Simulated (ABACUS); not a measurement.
# HfZrC2 (P4/mmm) in ABACUS: reference runs

Reference runs on HfZrC2: the cell as given and a disturbed copy.

Everything below comes from runs of ABACUS 3.10.1. Logs are shortened: lines on timing, memory, paths and dates and some standing lists are left out, and cuts for length are marked.

## Step 1: The structure

Symmetry: P4/mmm, No. 123, tetragonal system. Conventional cell: a = 3.306 Å, b = 3.306 Å, c = 4.668 Å, α = 90.00°, β = 90.00°, γ = 90.00°. Around Hf (site symmetry 4/mmm) lie 6 C at 2.33 to 2.34 Å. Zr (site symmetry 4/mmm) is surrounded by 6 C at 2.33 to 2.34 Å. C (site symmetry 4/mmm) has 2 Zr at 2.33 Å and 4 Hf at 2.34 Å as nearest neighbours. C (site symmetry 4/mmm) has 2 Hf at 2.33 Å and 4 Zr at 2.34 Å as nearest neighbours.

The cell comes from a database or a generator and needn't be the stable form of this composition.

## Step 2: Single point, PBE

The input, INPUT:

```
INPUT_PARAMETERS
suffix              HfZrC2
calculation         scf
basis_type          pw
pseudo_dir          ./
symmetry            1
dft_functional      pbe
ecutwfc             82
pseudo_rcut         10
nspin               1
nbands              20
ks_solver           dav
smearing_method     fd
smearing_sigma      0.00367493
scf_thr             1e-08
scf_nmax            100
mixing_type         broyden
mixing_beta         0.7
cal_force           1
cal_stress          1
out_chg             1
out_pot             2
out_elf             1
```

The input, STRU:

```
ATOMIC_SPECIES
Hf 178.4900 Hf.upf
Zr 91.2240 Zr.upf
C 12.0110 C.upf

LATTICE_CONSTANT
1.8897261246

LATTICE_VECTORS
3.3062983200 0.0000000000 0.0000000000
0.0000000000 3.3062983200 0.0000000000
0.0000000000 0.0000000000 4.6678928000

ATOMIC_POSITIONS
Direct

Hf
0.0
1
0.0000000000 0.0000000000 0.0000000000 1 1 1

Zr
0.0
1
0.5000000000 0.5000000000 0.5000000000 1 1 1

C
0.0
2
0.5000000000 0.5000000000 0.0000000000 1 1 1
0.0000000000 0.0000000000 0.5000000000 1 1 1
```

The input, KPT:

```
K_POINTS
0
Gamma
8 8 6 0 0 0
```

Potentials or basis: PseudoDojo NC SR 0.4.1 PBE standard, plane waves.

Command:

```sh
$ OMP_NUM_THREADS=1 mpirun -np 4 abacus > log
```

running log:

```text
ABACUS v3.10.1

               Atomic-orbital Based Ab-initio Computation at UStc

 ------------------------------------------------------------------------------------

 READING GENERAL INFORMATION
                           global_out_dir = OUT.HfZrC2/
                           global_in_card = INPUT
                               pseudo_dir = ./
                              orbital_dir =
                                    DSIZE = 4
                                    GSIZE = 1

 READING UNITCELL INFORMATION
                                    ntype = 3
                  lattice constant (Bohr) = 1.88973
              lattice constant (Angstrom) = 1

 READING ATOM TYPE 1
                               atom label = Hf
                      L=0, number of zeta = 1
                      L=1, number of zeta = 1
                      L=2, number of zeta = 1
             number of atom for this type = 1

 READING ATOM TYPE 2
                               atom label = Zr
                      L=0, number of zeta = 1
                      L=1, number of zeta = 1
                      L=2, number of zeta = 1
             number of atom for this type = 1

 READING ATOM TYPE 3
                               atom label = C
                      L=0, number of zeta = 1
                      L=1, number of zeta = 1
                      L=2, number of zeta = 1
             number of atom for this type = 2

                        TOTAL ATOM NUMBER = 4
DIRECT COORDINATES
    atom                   x                   y                   z     mag                  vx                  vy                  vz
taud_Hf1            0.0000000000        0.0000000000        0.0000000000  0.0000        0.0000000000        0.0000000000        0.0000000000
taud_Zr1            0.5000000000        0.5000000000        0.5000000000  0.0000        0.0000000000        0.0000000000        0.0000000000
taud_C1            0.5000000000        0.5000000000        0.0000000000  0.0000        0.0000000000        0.0000000000        0.0000000000
taud_C2            0.0000000000        0.0000000000        0.5000000000  0.0000        0.0000000000        0.0000000000        0.0000000000

                          Volume (Bohr^3) = 344.351
                             Volume (A^3) = 51.0275

 Lattice vectors: (Cartesian coordinate: in unit of a_0)
              +3.3063                  +0                  +0
                   +0             +3.3063                  +0
                   +0                  +0            +4.66789
 Reciprocal vectors: (Cartesian coordinate: in unit of 2 pi/a_0)
            +0.302453                  -0                  +0
                   -0           +0.302453                  -0
                   +0                  -0           +0.214229
 The esolver type has been set to : ksdft_pw

                PAO radial cut off (Bohr) = 10

 Read in pseudopotential file is Hf.upf
                     pseudopotential type = NC
          exchange-correlation functional = PBE
                 nonlocal core correction = 1
                        valence electrons = 12
                                     lmax = 3
                           number of zeta = 4
                     number of projectors = 8
                           L of projector = 0
                           L of projector = 0
                           L of projector = 1
                           L of projector = 1
                           L of projector = 2
                           L of projector = 2
                           L of projector = 3
                           L of projector = 3
                PAO radial cut off (Bohr) = 10

 Read in pseudopotential file is Zr.upf
                     pseudopotential type = NC
          exchange-correlation functional = PBE
                 nonlocal core correction = 1
                        valence electrons = 12
                                     lmax = 2
                           number of zeta = 4
                     number of projectors = 6
                           L of projector = 0
[... 5 lines left out ...]
                PAO radial cut off (Bohr) = 10

 Read in pseudopotential file is C.upf
                     pseudopotential type = NC
          exchange-correlation functional = PBE
                 nonlocal core correction = 1
                        valence electrons = 4
                                     lmax = 1
                           number of zeta = 2
                     number of projectors = 4
                           L of projector = 0
                           L of projector = 0
                           L of projector = 1
                           L of projector = 1
     initial pseudo atomic orbital number = 28

 SETUP THE ELECTRONS NUMBER
            electron number of element Hf = 12
      total electron number of element Hf = 12
            electron number of element Zr = 12
      total electron number of element Zr = 12
[... 79 lines left out ...]
                       right hand lattice = 1
(for reciprocal lattice: )
                             BRAVAIS TYPE = 5
                     BRAVAIS LATTICE NAME = 05. Tetrogonal P (simple)
                                    ibrav = 5
                       right hand lattice = 1
(for k-lattice: )
                             BRAVAIS TYPE = 5
                     BRAVAIS LATTICE NAME = 05. Tetrogonal P (simple)
                                    ibrav = 5
                       right hand lattice = 1
                        ROTATION MATRICES = 16
                               nkstot_ibz = 60
K-POINTS REDUCTION ACCORDING TO SYMMETRY
     IBZ    DIRECT_X    DIRECT_Y    DIRECT_Z  WEIGHT  ibz2bz
       1  0.00000000  0.00000000  0.00000000  0.0026       0
       2  0.12500000  0.00000000  0.00000000  0.0104       1
       3  0.25000000  0.00000000  0.00000000  0.0104       2
       4  0.37500000  0.00000000  0.00000000  0.0104       3
       5  0.50000000  0.00000000  0.00000000  0.0052       4
       6  0.12500000  0.12500000  0.00000000  0.0104       9
[... 22 lines left out ...]
      29  0.50000000  0.37500000  0.16666667  0.0208      92
      30  0.50000000  0.50000000  0.16666667  0.0052     100
[... 30 further k points ...]

                               nkstot now = 60
[... K-POINTS DIRECT COORDINATES: 60 rows ...]

           k-point number in this process = 60
       minimum distributed K point number = 60
[... stars of the k points ...]

[... K-POINTS CARTESIAN COORDINATES: 60 rows ...]

[... K-POINTS DIRECT COORDINATES: 60 rows ...]

 SETUP PLANE WAVES FOR WAVE FUNCTIONS
     energy cutoff for wavefunc (unit:Ry) = 82
              fft grid for wave functions = [ 40, 40, 54 ]
                    number of plane waves = 5511
                         number of sticks = 293

 PARALLEL PW FOR WAVE FUNCTIONS
     PROC   COLUMNS(POT)             PW
        1             73           1377
        2             74           1382
        3             73           1377
        4             73           1375
 --------------- sum -------------------
        4            293           5511

 SETUP NONLOCAL PSEUDOPOTENTIALS IN PLANE WAVE BASIS
 Hf non-local projectors:
 projector 1 L=0
 projector 2 L=0
 projector 3 L=1
 projector 4 L=1
 projector 5 L=2
 projector 6 L=2
 projector 7 L=3
 projector 8 L=3
 Zr non-local projectors:
 projector 1 L=0
 projector 2 L=0
 projector 3 L=1
 projector 4 L=1
 projector 5 L=2
 projector 6 L=2
 C non-local projectors:
 projector 1 L=0
 projector 2 L=0
 projector 3 L=1
 projector 4 L=1
      TOTAL NUMBER OF NONLOCAL PROJECTORS = 66

 Init Non-Local PseudoPotential table :
 Init Non-Local-Pseudopotential done.

                                     npwx = 1091

 Make real space PAO into reciprocal space.
       max mesh points in Pseudopotential = 1001
     dq(describe PAO in reciprocal space) = 0.01
                                    max q = 1091

 number of pseudo atomic orbitals for Hf is 4
WARNING: norm of atomic wavefunction # 3 of atomic type Hf is 0.999757, renormalized
WARNING: norm of atomic wavefunction # 4 of atomic type Hf is 0.999781, renormalized

 number of pseudo atomic orbitals for Zr is 4
WARNING: norm of atomic wavefunction # 3 of atomic type Zr is 0.999918, renormalized
WARNING: norm of atomic wavefunction # 4 of atomic type Zr is 0.999492, renormalized

 number of pseudo atomic orbitals for C is 2
WARNING: norm of atomic wavefunction # 2 of atomic type C is 0.999989, renormalized

 -------------------------------------------
 SELF-CONSISTENT
 -------------------------------------------
                                 init_chg = atomic

 PW ALGORITHM --------------- ION=   1  ELEC=   1--------------------------------

 Density error is 1.17010463904
                          Error Threshold = 0.01
----------------------------------------------------------
     Energy           Rydberg                 eV
----------------------------------------------------------
 E_KohnSham     -237.9036770611      -3236.8455831822
 E_Harris       -240.5527006046      -3272.8873975104
 E_Fermi        1.0376980220         14.1186059026
----------------------------------------------------------
[... 99 lines left out ...]
 Density error is 2.39034346773e-09
                          Error Threshold = 1.79495685168e-10
----------------------------------------------------------
     Energy           Rydberg                 eV
----------------------------------------------------------
 E_KohnSham     -238.4271148277      -3243.9673193565
 E_KS(sigma->0) -238.4269627996      -3243.9652509084
 E_Harris       -238.4271967465      -3243.9684339199
 E_band         -10.0561652484       -136.8211474083
 E_one_elec     -17.0573570560       -232.0772487820
 E_Hartree      25.6853878979        349.4676307517
 E_xc           -57.2257099188       -778.5957269914
 E_Ewald        -189.8291316946      -2582.7578374386
 E_entropy(-TS) -0.0003040561        -0.0041368961
 E_descf        0.0000000000         0.0000000000
 E_exx          0.0000000000         0.0000000000
 E_Fermi        1.1177232043         15.2074043653
----------------------------------------------------------

 charge density convergence is achieved
 final etot is -3243.9673194 eV
 EFERMI = 15.207404365 eV
The vacuum level is 14.402738841 eV

 STATE ENERGY(eV) AND OCCUPATIONS    NSPIN == 1
 1/60 kpoint (Cartesian) = 0.0000 0.0000 0.0000 (1072 pws)
       1       -45.8779     0.00520833
       2       -32.8035     0.00520833
       3       -14.6488     0.00520833
       4       -14.4596     0.00520833
       5       -14.4596     0.00520833
       6       -10.9427     0.00520833
[... 122 lines left out ...]
      19        18.1502    5.73198e-28
      20        18.1908    2.54402e-28

[... levels at 54 further k points ...]

------------------------------------------------------------------------------------------
 TOTAL-FORCE (eV/Angstrom)
------------------------------------------------------------------------------------------
                       Hf1         0.0000000000         0.0000000000         0.0000000000
                       Zr1         0.0000000000         0.0000000000         0.0000000000
                        C1         0.0000000000         0.0000000000         0.0000000000
                        C2         0.0000000000         0.0000000000         0.0000000000
------------------------------------------------------------------------------------------

----------------------------------------------------------------
 TOTAL-STRESS (KBAR)
----------------------------------------------------------------
        10.7530102696         0.0000000000         0.0000000000
         0.0000000000        10.7530102696         0.0000000000
         0.0000000000        -0.0000000000        12.3304861903
----------------------------------------------------------------
 TOTAL-PRESSURE: 11.278836 KBAR

 --------------------------------------------
 !FINAL_ETOT_IS -3243.9673193564926805 eV
 --------------------------------------------
```

It took 64 s on 4 MPI ranks of Intel Xeon Platinum 8175M at 2.50GHz (Skylake/Cascade Lake), shared host; peak memory 0.36 GiB.

Results:

```yaml
Free_energy: -3243.9673 eV
Pressure: 1.1 GPa
Band_gap_on_the_k_mesh: none (metal or under the smearing width)
```

Stress tensor (GPa, compression positive):
```
1.08 0.00 0.00
0.00 1.08 0.00
0.00 0.00 1.23
```

Levels at points of the mesh, in eV from the Fermi level:
| k point | band 13 | band 14 | band 15 | band 16 | band 17 | band 18 | band 19 | band 20 |
| --- | --- | --- | --- | --- | --- | --- | --- | --- |
| (0.00, 0.00, 0.00) | -0.01 | -0.01 | 0.99 | 0.99 | 1.00 | 1.24 | 1.24 | 1.28 |
| (0.50, 0.00, 0.00) | -2.63 | -2.53 | -2.49 | -2.19 | 3.20 | 3.73 | 4.38 | 4.62 |
| (0.50, 0.50, 0.00) | -1.75 | -1.75 | -0.13 | 0.01 | 0.01 | 0.14 | 4.68 | 5.05 |
| (0.00, 0.00, 0.50) | -0.64 | -0.46 | -0.46 | -0.43 | -0.32 | -0.32 | 3.60 | 4.76 |
| (0.50, 0.00, 0.50) | -3.00 | -2.99 | -2.92 | -2.91 | 4.61 | 4.70 | 4.89 | 5.54 |
| (0.50, 0.50, 0.50) | -2.71 | -2.66 | -2.33 | -2.33 | 3.36 | 3.36 | 3.67 | 3.67 |

Caveat: there are fewer bands than atomic start orbitals, so a level may be missed at k points of high symmetry.

[end of part 1 of 2]
